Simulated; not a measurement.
# RuSe2: the cost of one run

Method: DFT, PBE, plane-wave PAW, default files, scalar-relativistic, as far as a step names no other.

1 further run of the same task is left out (it didn't finish).

## 1. The starting structure

Symmetry: Pa-3, No. 205, cubic system. Conventional cell: a = 5.934 Å, b = 5.934 Å, c = 5.934 Å, α = 90.00°, β = 90.00°, γ = 90.00°. Ru (site symmetry -3) is surrounded by 6 Se at 2.47 Å. Se (site symmetry 3) has 1 Se at 2.45 Å and 3 Ru at 2.47 Å as nearest neighbours.

Coordinates:

```cif
data_structure
_symmetry_space_group_name_H-M 'P 1'
_symmetry_Int_Tables_number 1
_cell_length_a 5.9336
_cell_length_b 5.9336
_cell_length_c 5.9336
_cell_angle_alpha 90.000
_cell_angle_beta 90.000
_cell_angle_gamma 90.000
_cell_volume 208.91
loop_
_atom_site_label
_atom_site_type_symbol
_atom_site_fract_x
_atom_site_fract_y
_atom_site_fract_z
_atom_site_occupancy
Ru1 Ru 0.00000 0.00000 0.00000 1
Ru2 Ru 0.50000 0.00000 0.50000 1
Ru3 Ru 0.50000 0.50000 0.00000 1
Ru4 Ru 0.00000 0.50000 0.50000 1
Se1 Se 0.38065 0.38065 0.38065 1
Se2 Se 0.11935 0.61935 0.88065 1
Se3 Se 0.88065 0.11935 0.61935 1
Se4 Se 0.61935 0.88065 0.11935 1
Se5 Se 0.61935 0.61935 0.61935 1
Se6 Se 0.88065 0.38065 0.11935 1
Se7 Se 0.11935 0.88065 0.38065 1
Se8 Se 0.38065 0.11935 0.88065 1
```

## 2. Single point at the given positions

input.yaml

```yaml
crystal:
  lattice:
    - [5.9336, 0.0, 0.0]
    - [0.0, 5.9336, 0.0]
    - [0.0, 0.0, 5.9336]
  atoms:
    - { symbol: Ru, position: [0.0, 0.0, 0.0], spin: 2.0 }
    - { symbol: Ru, position: [0.5, 0.0, 0.5], spin: 2.0 }
    - { symbol: Ru, position: [0.5, 0.5, 0.0], spin: 2.0 }
    - { symbol: Ru, position: [0.0, 0.5, 0.5], spin: 2.0 }
    - { symbol: Se, position: [0.38065, 0.38065, 0.38065] }
    - { symbol: Se, position: [0.11935, 0.61935, 0.88065] }
    - { symbol: Se, position: [0.88065, 0.11935, 0.61935] }
    - { symbol: Se, position: [0.61935, 0.88065, 0.11935] }
    - { symbol: Se, position: [0.61935, 0.61935, 0.61935] }
    - { symbol: Se, position: [0.88065, 0.38065, 0.11935] }
    - { symbol: Se, position: [0.11935, 0.88065, 0.38065] }
    - { symbol: Se, position: [0.38065, 0.11935, 0.88065] }
magnetization:
  spin_polarized: true
kpoints:
  mp_grid: { grid: [5, 5, 5] }
scf:
  occupations: { method: fermi_dirac, width: 0.02 }
hamiltonian:
  xc: pbe
  pseudopotentials: { kind: paw }
output:
  forces: true
  stress: true
  populations: true
  efg: { quadrupole_moments_barn: { Ru: 0.079 }, contact_densities: true }
```

Run with:

```console
dft run input.yaml --threads 1 --pin off --max-ram 3072MiB --backend cpu --events-out ev --progress --plain --runs-dir out
```

What time and memory should one allow on 1 thread of Arm Neoverse V1, shared host?

About 65 s, with a peak of 0.83 GiB.
